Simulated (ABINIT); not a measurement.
CrB2:

```
Cr B
1.0
     2.97000    0.00000    0.00000
    -1.48500    2.57210    0.00000
     0.00000    0.00000    3.07000
Cr B
1 2
Cartesian
  0.0000 0.0000 0.0000
  1.4850 0.8574 1.5350
  0.0000 1.7147 1.5350
```

| Item | Value |
| --- | --- |
| Program | ABINIT 10.8.3 (patched build) |
| Task | relaxation of cell and atoms |
| Functional | PBEsol |
| Potentials or basis | JTH PAW PBE v2.0 |
| Cutoff | 626 eV |
| k mesh | 10 × 10 × 9 |
| Occupations | fermi-dirac, width 0.05 eV |
| Spin | collinear spin, ferromagnetic start |
| Starting moments | [3.0, 0.0, 0.0] μB |

At the start: pressure -10.8 GPa; volume 7.82 Å³/atom.

**Question.** Where does the relaxation end?

**Answer.** Over 8 steps the energy falls by 17.5 meV/atom and the volume is 7.37 Å³/atom (-5.7 %); space group P6/mmm (No. 191, to 0.05 Å); moment 0.54 μB per cell.

Step by step:
| step | energy change (eV) | largest force (eV/Å) | pressure (GPa) | volume (Å³) |
| --- | --- | --- | --- | --- |
| 1 | 0.0000 | 0.0000 | -10.75 | 23.45 |
| 2 | -0.0364 | 0.0000 | -3.20 | 22.69 |
| 3 | -0.0439 | 0.0000 | 0.67 | 22.32 |
| 4 | -0.0467 | 0.0000 | 0.77 | 22.24 |
| 5 | -0.0518 | 0.0000 | 0.44 | 22.12 |
| 6 | -0.0524 | 0.0000 | 0.45 | 22.06 |
| 7 | -0.0525 | 0.0000 | 0.02 | 22.11 |
| 8 | -0.0525 | 0.0000 | 0.00 | 22.11 |

Final structure:
```
CELL_PARAMETERS angstrom
2.96519 0.00000 0.00000
-1.48260 2.56793 0.00000
0.00000 0.00000 2.90317
ATOMIC_POSITIONS crystal
Cr 0.00000 0.00000 0.00000
B 0.66667 0.33333 0.50000
B 0.33333 0.66667 0.50000
```

Caveat: the PAW data sets were made with another functional, which shifts forces and pressure a little; a cell with one magnetic atom can't hold antiferromagnetic order, which such compounds often take; the atomic spheres overlap.

A run of the PBEsol cell relaxation behind this (3 atoms in its input) needed 4.2 min of wall time on 4 MPI ranks of Arm Neoverse V2. Launch command: `mpirun --bind-to none -np 4 abinit run.abi > log 2>&1`. The host was shared with other jobs.
